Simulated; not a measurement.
CsI:

```
Cs I
1.0
     4.56670    0.00000    0.00000
     0.00000    4.56670    0.00000
     0.00000    0.00000    4.56670
Cs I
1 1
Direct
  0.00000 0.00000 0.00000
  0.50000 0.50000 0.50000
```

| Item | Value |
| --- | --- |
| Program | unnamed code |
| Task | relaxation of cell and atoms |
| Functional | BLYP |
| Potentials or basis | built-in PAW |
| Cutoff | 420 eV (not typed: the program's choice for these potentials) |
| k mesh | 6 × 6 × 6 |
| Occupations | fermi-dirac, width 0.05 eV |
| Spin | no spin polarisation |

At the start: volume 47.62 Å³/atom.

Where does the relaxation end?

It ends after 5 steps and the volume is 56.36 Å³/atom (+18.4 %); space group Pm-3m (No. 221, to 0.05 Å).

The path:
```tsv
step	energy change (eV)	largest force (eV/Å)	volume (Å³)
1	0.0000	0.0000	95.24
2	-0.0505	0.0000	100.59
3	-0.0844	0.0000	109.02
4	-0.0863	0.0000	112.72
5	-0.0874	0.0000	112.72
```

Final structure:
```
Cs I
1.0
     4.83064    0.00000    0.00000
     0.00000    4.83064    0.00000
     0.00000    0.00000    4.83064
Cs I
1 1
Direct
  0.00000 0.00000 0.00000
  0.50000 0.50000 0.50000
```

Caveat: the volume moved by over 15 %; the plane-wave basis is chosen anew once the cell has moved, so the energies of steps on either side of that aren't comparable; the volume moved by +18 % from the deposited cell, more than functionals usually miss; the PAW data sets come from PBE, with cores solved anew for the run's functional, which leaves a small shift of forces and pressure.

Timing: the BLYP cell relaxation behind this (2 atoms in its input) needed 11 s (wall time) on 2 threads of Intel Xeon at 2.5 GHz (Skylake/Cascade Lake), with a peak memory of 0.43 GiB. The command was `dft run input.yaml --threads 2 --pin off --max-ram 5632MiB --backend cpu --events-out ev --progress --plain --runs-dir out`. The host was shared, and the program was a development build.
